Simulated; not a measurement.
O-17 NMR of the central transition in SiO2

Cell: a COD entry (perhaps calculated rather than measured) whose atoms were relaxed with PBE, the cell held.

Space group I2_12_12_1 (No. 24); a = 4.1154, b = 4.4201, c = 15.5724 Å.

| site | Wyckoff | site symmetry | x | y | z |
| --- | --- | --- | --- | --- | --- |
| Si1 | 4c | ..2 | 0.0000 | 0.2500 | 0.3108 |
| Si3 | 4c | ..2 | 0.5000 | 0.7500 | 0.0627 |
| O5 | 8d | 1 | 0.7397 | 0.5659 | 0.1282 |
| O9 | 4a | 2.. | 0.8224 | 0.0000 | 0.2500 |
| O11 | 4b | .2. | 0.7500 | 0.0563 | 0.5000 |

One atom of each set is listed; the run and its k-mesh use a cell of 12 atoms with edges of 8.35, 8.35, 8.35 Å.

Method: Kohn–Sham DFT, PBE, plane waves and PAW, scalar-relativistic, 420 eV cutoff, Γ-centred 6×6×6 k-points, Fermi–Dirac smearing 0.02 eV.

O-17 has I = 5/2 and Q = -25.58 mb (Pyykkö 2018); at 9.4 T its Larmor frequency is ν₀ = 54.3 MHz. Only the quadrupole interaction is simulated: positions count from each site's isotropic chemical shift, and J coupling is left out, as are shift anisotropy and dipolar coupling, which fast spinning averages.

Task: Give C_Q, η, the quadrupolar product P_Q = |C_Q|(1 + η²/3)^½, the second-order isotropic shift and the breadth of the pattern (fast magic-angle spinning) for each O site.

Result: 

```json
{"site": "O5", "first shell": "2 Si at 1.64–1.65 Å, angle 120°", "C_Q (MHz)": "-5.41", "η": "0.69", "P_Q (MHz)": "5.83", "δ_QIS (ppm)": "-69.2", "breadth (kHz)": "8.64"}
{"site": "O9", "first shell": "2 Si at 1.63 Å, angle 127°", "C_Q (MHz)": "-5.41", "η": "0.54", "P_Q (MHz)": "5.66", "δ_QIS (ppm)": "-65.3", "breadth (kHz)": "8.23"}
{"site": "O11", "first shell": "2 Si at 1.66 Å, angle 118°", "C_Q (MHz)": "-5.73", "η": "0.83", "P_Q (MHz)": "6.36", "δ_QIS (ppm)": "-82.3", "breadth (kHz)": "10.1"}
```

δ_QIS = −(ν_Q²/30ν₀²)[I(I+1) − 3/4](1 + η²/3) × 10⁶ ppm with ν_Q = 3|C_Q|/[2I(2I−1)]; it falls as 1/B₀² in ppm, and the breadth as 1/B₀ in kHz.

At O5 and O9 V_zz runs parallel to the line that joins its two neighbours (within 8°) in each case.

At this cell the principal stresses reach 5 GPa in size with PBE, which can matter for small gradients.

Run time: the run behind this (12 atoms in its input) took 36 s of wall time on 4 threads of Arm Neoverse N1, with a peak memory of 0.6 GiB. Launch command: `dft run input.yaml --threads 4 --pin off --max-ram 8192MiB --backend cpu --events-out ev --progress --plain --runs-dir out`. The host was shared with other jobs. The program was a development build.
